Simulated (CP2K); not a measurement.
SiO2:

```xyz
9
Lattice="5.2839 0.0000 0.0000 -0.6984 5.2376 0.0000 -0.6984 -0.7978 5.1764" Properties=species:S:1:pos:R:3 pbc="T T T"
Si    0.6533    2.0478    3.7046
Si    1.9435    3.5215    1.4718
Si    3.2337    1.0903    2.5882
O     1.2968    3.4907    0.0000
O     3.2887   -0.2661    1.7264
O    -0.6984    1.2151    3.4500
O     3.0832    2.3719    1.6021
O     1.9435    1.0701    3.5744
O     0.8038    3.2177    2.5882
```

The cell comes from a database or a generator and needn't be the stable form of this composition.

Base run:

```yaml
Program: CP2K 2026.2
Functional: PBE
Potentials_or_basis: POTENTIAL_UZH Si GTH-PBE-q4, O GTH-PBE-q6; DZVP-MOLOPT-PBE-GTH basis
Density_cutoff: 8163 eV
k_mesh: 4 × 4 × 4
Occupations: fermi-dirac, width 0.05 eV
Spin: no spin polarisation
```

Its results: band gap on the k mesh 6.48 eV, direct; pressure 4.0 GPa; largest force 0.393 eV/Å.

Task: The run is repeated on the same cell with these changes: dispersion from none to D3(BJ)+ATM. What comes out?

Result: Band gap on the k mesh 6.48 eV, direct; pressure 2.9 GPa; largest force 0.397 eV/Å.

Dispersion adds attraction, which lowers the pressure at fixed volume and, as a term added to the energy, leaves the levels alone.

Caveats: the basis of atomic orbitals isn't converged, which shifts pressures, moduli and gaps.

A k mesh can miss the band edges.

Timing: of two timed runs behind this (inputs of 9 atoms), the shorter took 64 s of wall time and the longer 2 min, on 2 MPI ranks of Intel Xeon Platinum 8259CL (Skylake/Cascade Lake). Among them: PBE single point, 64 s. Launch command: `OMP_NUM_THREADS=1 mpirun -n 2 cp2k.psmp -i sio2_scf.inp -o sio2_scf.out`. The hosts were shared with other jobs.
